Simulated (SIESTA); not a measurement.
The system is SnSb (Stistaite).

```
CELL_PARAMETERS angstrom
2.15341 1.24327 3.57375
-2.15341 1.24327 3.57375
0.00000 -2.48655 3.57375
ATOMIC_POSITIONS crystal
Sb 0.50000 0.50000 0.50000
Sn 0.00000 0.00000 0.00000
```

Base run:

| Property | Result |
| --- | --- |
| Program | SIESTA 5.4.2 |
| Functional | PBE |
| Potentials or basis | PseudoDojo 0.4 standard (PBE files) |
| Basis | DZP (energy shift 0.002 Ry) |
| Grid cutoff | 500 Ry |
| Energy shift | 0.002 Ry |
| k mesh | 8 × 8 × 8 |
| Occupations | fermi-dirac, width 0.05 eV |
| Spin | no spin polarisation |

Its results: band gap on the k mesh none (metal or under the smearing width); pressure 3.3 GPa.

**Question.** The run is repeated on the same cell with these changes: functional from PBE to AM05; potentials or basis from PseudoDojo 0.4 standard (PBE files) to PseudoDojo 0.4 standard (PBEsol files). What comes out?

**Answer.** Band gap on the k mesh none (metal or under the smearing width); pressure 0.3 GPa.

Caveats: semicore shells carry a single zeta, which can move pressures by several GPa and volumes by a few percent; spin-orbit coupling is left out, which moves the levels of the heavy elements; the basis of atomic orbitals isn't converged, which shifts pressures, moduli and gaps; the potentials were made for another functional, which shifts forces and pressure (some runs).

Wall time of the runs with 2 atoms in the input: PBE band structure, 41 s; AM05 band structure, 41 s. They ran on one thread of Arm Neoverse V1. Launch command of the longer: `siesta < SnSb.fdf > SnSb.out 2>&1`. Each time covers all that its run computed. The hosts were shared with other jobs, which can slow a run.
